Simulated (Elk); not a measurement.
**Mn L2,3-edge absorption of Mn**

```xyz
1
Lattice="0.0000 1.9315 1.9315 1.9315 0.0000 1.9315 1.9315 1.9315 0.0000" Properties=species:S:1:pos:R:3 pbc="T T T"
Mn    0.0000    0.0000    0.0000
```

The cell comes from COD entry 9008590, which wasn't checked; take it as a given geometry. It was measured hot, at 1373 K.

Runs of this kind can end on a higher state of the open shell or of the magnetic order, so this needn't be the ground state of the method.

Theory: Elk 11.2.3 with local patches, DFT, PBE, all-electron APW+lo, Dirac cores, scalar-relativistic bands with second-variational spin-orbit coupling.

Sampling and basis: a Γ-centred 13×13×13 k mesh, Fermi–Dirac smearing of 0.272 eV, R·Kmax = 8 on the mean sphere radius, lmax = 10, spin-polarised from start moments Mn up, magnetisation along z, ending with a spin moment of 2.38 μB in the cell; no run of a second program bears this one out, and levels, gaps and moments can depend on Elk's basis and start; second-variational spin–orbit splittings of p shells run somewhat low.

The Mn 2p shell is put among the bands by a local orbital, and Im ε is summed over dipole transitions between independent particles: no core hole and no many-body shifts, Lorentzian width 0.27 eV, then smoothed by a Gaussian of σ = 0.45 eV. The mean is that of the xx, yy and zz components. Energies count from the threshold (the core level to the lowest empty state), 619 eV on the Kohn–Sham scale; measured edges lie higher. Transitions from the deeper spin–orbit partner start 10.6 eV higher, and overlap the range shown. Heights depend on the basis, and the smearing of the occupations adds weight just under the threshold. Peak positions grow less certain, by 1 to 2 eV, past some 12 eV over an onset, and fine ripples come from the finite k mesh.

Intensity scaled to 100 at the maximum of the mean:

```tsv
E − threshold (eV)	mean
-1.4	6
-0.8	15
-0.2	37
0.5	73
1.1	93
1.7	97
2.3	99
3.0	74
3.6	42
4.2	26
4.9	19
5.5	15
6.1	13
6.7	14
7.4	16
8.0	16
8.6	16
9.2	17
9.9	25
10.5	41
11.1	51
11.8	51
12.4	54
13.0	53
13.6	40
14.3	27
14.9	21
15.5	18
16.1	16
16.8	16
17.4	15
```

(1) List the distinct peaks of the mean spectrum (prominence of 5 units or more within this range), on the full energy grid.

Results:

(1) 2.2 eV (100), 12.7 eV (55).

Timing: the Elk run behind this needed 19 min on one thread (processor not recorded).
